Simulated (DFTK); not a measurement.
InTe under changes of volume

One of the cells (29.218 Å³/atom); the others are scaled copies at fixed shape and fractional positions:

```xyz
2
Lattice="0.0000 3.0800 3.0800 3.0800 0.0000 3.0800 3.0800 3.0800 0.0000" Properties=species:S:1:pos:R:3 pbc="T T T"
Te    3.0800    3.0800    3.0800
In    0.0000    0.0000    0.0000
```

| Property | Result |
| --- | --- |
| Program | DFTK 0.8.2 |
| Functional | PBEsol |
| Potentials or basis | dojo.nc.sr.pbesol.v0_4_1.standard.upf (PBEsol) |
| Cutoff | 1088 eV |
| k mesh | 8 × 8 × 8 |
| Occupations | fermi-dirac, width 0.05 eV |
| Spin | no spin polarisation |

| volume (Å³/atom) | energy over the lowest point (meV/atom) | pressure (GPa) |
| --- | --- | --- |
| 27.465 | 20.51 | 3.8 |
| 28.049 | 9.27 | 2.4 |
| 28.634 | 2.62 | 1.2 |
| 29.218 | 0.00 | 0.2 |
| 29.802 | 0.93 | -0.7 |
| 30.387 | 5.01 | -1.5 |
| 30.971 | ? | ? |

**Question.** What does the run at 30.971 Å³/atom give?

**Answer.** Energy over the lowest point 11.94 meV/atom; pressure -2.3 GPa.

Worked out: A Birch-Murnaghan fit of order 3 (a polynomial in V^(-2/3)) to the other rows has its minimum at 29.35 Å³/atom with B0 = V·E''(V) = 48 GPa and B' = 5.4. It gives 11.83 meV/atom at 30.971 Å³/atom, against the run's 11.94, and -dE/dV = -2.2 GPa, against -2.3.

Energies are extrapolated to zero smearing.

Timing: 7 timed runs behind this (PBEsol single point; inputs of 2 atoms) needed 59 to 64 s of wall time each (median 61 s), on one thread of Intel Xeon 6975P-C (Granite Rapids). Launch command: `julia --threads=1 run.jl`. The hosts were shared with other jobs.
